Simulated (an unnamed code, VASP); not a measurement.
One calculation of AgO, two programs

File INCAR:

```
ALGO = Fast ; EDIFF = 1E-8
ENCUT = 520 ; GGA = PE
ISIF = 2 ; ISMEAR = -1
LASPH = True ; LCHARG = False
LEFG = True ; LREAL = False
LWAVE = False ; NBANDS = 16
NELM = 60 ; PREC = Accurate
SIGMA = 0.02
```

Contents of KPOINTS:

```
k-points
0
Gamma
  10 10 10
```

Contents of POSCAR:

```
AgO
1.0
    0.0000000000      2.4239474846      2.4239474846
    2.4239474846      0.0000000000      2.4239474846
    2.4239474846      2.4239474846      0.0000000000
Ag O
1 1
Direct
    0.0000000000      0.0000000000      0.0000000000
    0.7500000000      0.7500000000      0.7500000000
```

Input for the unnamed code:

```yaml
crystal:
  lattice:
    - [0.0, 2.4239474846, 2.4239474846]
    - [2.4239474846, 0.0, 2.4239474846]
    - [2.4239474846, 2.4239474846, 0.0]
  atoms:
    - { symbol: Ag, position: [0.0, 0.0, 0.0] }
    - { symbol: O, position: [0.75, 0.75, 0.75] }
kpoints:
  mp_grid: { grid: [10, 10, 10] }
scf:
  occupations: { method: fermi_dirac, width: 0.02 }
hamiltonian:
  xc: pbe
  pseudopotentials: { kind: paw }
output:
  forces: true
  stress: true
  eigenvalues: true
  efg: { contact_densities: true }
```

Change from the starting cell: volume scaled by 1.02, PAW files.

Alike in both runs: task electric field gradients; functional PBE; k mesh 10 × 10 × 10; occupations fermi-dirac, width 0.02 eV; no spin polarisation.

|  | VASP | unnamed code |
| --- | --- | --- |
| version | VASP 6.6.1 | unnamed code |
| potentials or method | VASP PAW PBE potentials, release 64 (Ag, O) | PAW with the unnamed code's default frozen-core files, scalar-relativistic |
| plane-wave cutoff (eV) | 520 | 420 |
| valence electrons in the cell | 17 | 25 |

VASP gave:

| Property | Result |
| --- | --- |
| pressure (GPa) | 14.5 |
| Vzz of the field gradient on the site that differs most (V/Å²) | 0.0 |

Problem. Which values does the unnamed code return?

Solution. Pressure (GPa): 14.7; Vzz of the field gradient on the site that differs most (V/Å²): 0.0.

With one functional, cell and mesh, what is left measures potentials, basis and numerics. The two sets of potentials don't hold the same shells in valence. The unnamed code warned: «gradients_without_spin_orbit».

Caveats: an odd number of electrons without spin polarisation forces a metal; a magnetic or distorted state may lie lower.
